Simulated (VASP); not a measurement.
The system is CrSBr.

```xyz
6
Lattice="3.5405 0.0000 0.0000 0.0000 4.7555 0.0000 0.0000 0.0000 8.3940" Properties=species:S:1:pos:R:3 pbc="T T T"
Cr    1.7702    0.0000    7.3762
Cr    0.0000    2.3777    1.0178
S     1.7702    2.3777    7.8023
S     0.0000    0.0000    0.5918
Br    0.0000    0.0000    5.5901
Br    1.7702    2.3777    2.8040
```

The cell is a database's computed one.

- Program: VASP 6.6.1
- Task: relaxation of cell and atoms
- Functional: PBE
- Dispersion: D3(BJ)
- Potentials or basis: VASP PAW PBE potentials, release 64 (Cr_pv, S, Br)
- Cutoff: 600 eV
- k mesh: 8 × 6 × 4
- Occupations: gaussian, width 0.03 eV
- Spin: collinear spin, ferromagnetic start
- Starting moments: [3.0, 3.0, 0.0, 0.0, 0.0, 0.0] μB

At the start: pressure -2.1 GPa; volume 23.55 Å³/atom.

**Question.** How do energy, volume and symmetry change on relaxing?

**Answer.** Over 29 steps the energy falls by 10.3 meV/atom and the volume is 21.69 Å³/atom (-7.9 %); space group Pmmn (No. 59, to 0.05 Å); moment 6.00 μB per cell.

Step by step:
| step | energy change (eV) | largest force (eV/Å) | pressure (GPa) | volume (Å³) |
| --- | --- | --- | --- | --- |
| 1 | 0.0000 | 0.1409 | -2.12 | 141.33 |
| 2 | 0.1168 | 3.7406 | 26.44 | 135.04 |
| 3 | -0.0066 | 0.1183 | -1.89 | 140.83 |
| 4 | -0.0116 | 0.0989 | -1.72 | 140.42 |
| 5 | -0.0293 | 0.1853 | 0.07 | 137.72 |
| 6 | -0.0293 | 0.1778 | -0.03 | 137.79 |
| 7 | -0.0329 | 0.1078 | -0.08 | 137.47 |
| 8 | -0.0333 | 0.0994 | -0.09 | 137.32 |
| 9 | -0.0361 | 0.0797 | -0.03 | 136.88 |
| 10 | -0.0416 | 0.1021 | 0.17 | 135.55 |
| 11 | -0.0386 | 0.2518 | 0.72 | 132.92 |
| 12 | -0.0427 | 0.1197 | 0.37 | 134.65 |
| 13 | -0.0445 | 0.1345 | 0.07 | 134.62 |
| 14 | -0.0468 | 0.1618 | -0.47 | 134.55 |
| 15 | -0.0471 | 0.1654 | -0.62 | 134.52 |
| 16 | -0.0495 | 0.1282 | -0.52 | 134.10 |
| 17 | -0.0527 | 0.0979 | -0.29 | 133.27 |
| 18 | -0.0528 | 0.2490 | 0.37 | 131.62 |
| 19 | -0.0539 | 0.1688 | -0.01 | 132.48 |
| 20 | -0.0553 | 0.1531 | -0.04 | 132.25 |
| 21 | -0.0583 | 0.1078 | -0.06 | 131.56 |
| 22 | -0.0590 | 0.0229 | -0.04 | 130.15 |
| 23 | -0.0595 | 0.0568 | -0.03 | 130.72 |
| 24 | -0.0608 | 0.0440 | 0.04 | 130.38 |
| 25 | -0.0611 | 0.0455 | 0.12 | 130.16 |
| 26 | -0.0614 | 0.0388 | -0.21 | 130.34 |
| 27 | -0.0614 | 0.0389 | -0.13 | 130.30 |
| 28 | -0.0615 | 0.0275 | 0.10 | 130.05 |
| 29 | -0.0616 | 0.0040 | 0.00 | 130.15 |

Final structure:
```yaml
crystal:
  lattice:
    - [3.51250, 0.00000, 0.00000]
    - [0.00000, 4.69096, 0.00000]
    - [0.00000, 0.00000, 7.89871]
  atoms:
    - { symbol: Cr, position: [0.50000, 0.00000, 0.87111] }
    - { symbol: Cr, position: [0.00000, 0.50000, 0.12889] }
    - { symbol: S, position: [0.50000, 0.50000, 0.92617] }
    - { symbol: S, position: [0.00000, 0.00000, 0.07383] }
    - { symbol: Br, position: [0.00000, 0.00000, 0.64575] }
    - { symbol: Br, position: [0.50000, 0.50000, 0.35425] }
```

Caveat: only a ferromagnetic start was run, and an antiferromagnetic order may lie lower in energy.

Timing: the PBE+D3(BJ) cell relaxation behind this (6 atoms in its input) took 43 min of wall time on 2 MPI ranks of Intel Xeon 6975P-C (Granite Rapids). The command was `mpirun -np 2 vasp_std > vasp.out`. The host was shared with other jobs, which can slow a run.
